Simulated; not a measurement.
# Relaxation of TaSb2, step by step

Computed with an electronic-structure code (plane waves, PAW, 420 eV cutoff): PBE, scalar-relativistic, no spin polarisation, 8×8×4 k-mesh, Gaussian smearing of 0.05 eV. The datasets are the program's generated set soft_2.

The chain of runs began from a structure of the Materials Project database, expanded in volume; all values here are this work's own. Such entries can be computed or ordered models and not known phases.

```yaml
crystal:
  lattice:
    - [5.1376696421, -1.848878578, 0.0]
    - [5.1376696421, 1.848878578, 0.0]
    - [-4.2456934306, 0.0, 7.1993285779]
  atoms:
    - { symbol: Sb, position: [0.14828423, 0.14828423, 0.53529996] }
    - { symbol: Sb, position: [0.85171577, 0.85171577, 0.46470004] }
    - { symbol: Sb, position: [0.40461722, 0.40461722, 0.11031141] }
    - { symbol: Sb, position: [0.59538278, 0.59538278, 0.88968859] }
    - { symbol: Ta, position: [0.84885688, 0.84885688, 0.81100998] }
    - { symbol: Ta, position: [0.15114312, 0.15114312, 0.18899002] }
basis:
  ecutwfc: 420
  ecutrho_ratio: 4
kpoints:
  mp_grid: { grid: [8, 8, 4] }
hamiltonian:
  xc: pbe
scf:
  occupations: { method: gaussian, width: 0.05 }
output:
  forces: true
  stress: true
  eigenvalues: true
relax:
  f_tol: 0.01
  max_steps: 60
  cell: { stress_tol: 0.04 }
```

Launched as:
```sh
dft run input.yaml --threads 4 --pin off --max-ram 7168MiB --backend cpu --events-out ev --progress --plain --runs-dir out
```

Positions (Å) and forces (eV/Å) at the first step:

```xyz
6
Lattice="5.138 -1.849 0.000 5.138 1.849 0.000 -4.246 0.000 7.199" Properties=species:S:1:pos:R:3:forces:R:3 pbc="T T T"
Sb   -0.749    0.000    3.854    0.013    0.000   -0.048
Sb    6.779    0.000    3.346   -0.013    0.000    0.048
Sb    3.689    0.000    0.794   -0.075    0.000    0.147
Sb    2.340    0.000    6.405    0.075    0.000   -0.147
Ta    5.279    0.000    5.839    0.046    0.000    0.039
Ta    0.751    0.000    1.361   -0.046    0.000   -0.039
```

**Question.** Where does the relaxation end?

**Answer.** After 4 further evaluations the energy is 1.8 meV/atom lower and the largest force component 0.005 eV/Å; space group C2/m.
```xyz
6
Lattice="5.175 -1.847 0.007 5.175 1.847 0.007 -4.266 0.000 7.217" Properties=species:S:1:pos:R:3 pbc="T T T"
Sb   -0.746    0.000    3.862
Sb    6.830    0.000    3.370
Sb    3.712    0.000    0.817
Sb    2.372    0.000    6.415
Ta    5.331    0.000    5.871
Ta    0.753    0.000    1.361
```

The course:

| step | E − E(end) (meV/atom) | largest force component (eV/Å) | P (GPa) | a (Å) | b (Å) | c (Å) | accepted |
| --- | --- | --- | --- | --- | --- | --- | --- |
| 1 | 1.80 | 0.147 | 1.31 | 5.460 | 5.460 | 8.358 | yes |
| 2 | 6.78 | 0.310 | -2.19 | 5.551 | 5.551 | 8.429 | no |
| 3 | 0.09 | 0.011 | -0.12 | 5.495 | 5.495 | 8.390 | yes |
| 4 | 0.07 | 0.005 | 0.02 | 5.494 | 5.494 | 8.384 | yes |
| 5 | 0.00 | 0.005 | 0.02 | 5.494 | 5.494 | 8.384 | yes |

Late in the path the plane-wave basis is renewed for the changed cell, which shifts energy and pressure at the same geometry (Pulay error), so rows before the renewal hold an offset.

Step 2 in full:

```xyz
6
Lattice="5.237 -1.843 0.019 5.237 1.843 0.019 -4.300 0.000 7.250" Properties=species:S:1:pos:R:3:forces:R:3 pbc="T T T"
Sb   -0.748    0.000    3.879    0.145    0.000    0.080
Sb    6.921    0.000    3.410   -0.145    0.000   -0.080
Sb    3.740    0.000    0.864    0.242    0.000   -0.310
Sb    2.433    0.000    6.424   -0.242    0.000    0.310
Ta    5.419    0.000    5.930   -0.068    0.000   -0.101
Ta    0.754    0.000    1.359    0.068    0.000    0.101
```

Cost: 36 s on 4 threads of Arm Neoverse V2, with other jobs on the host, peak memory 0.8 GiB.

These numbers lack spin–orbit coupling.
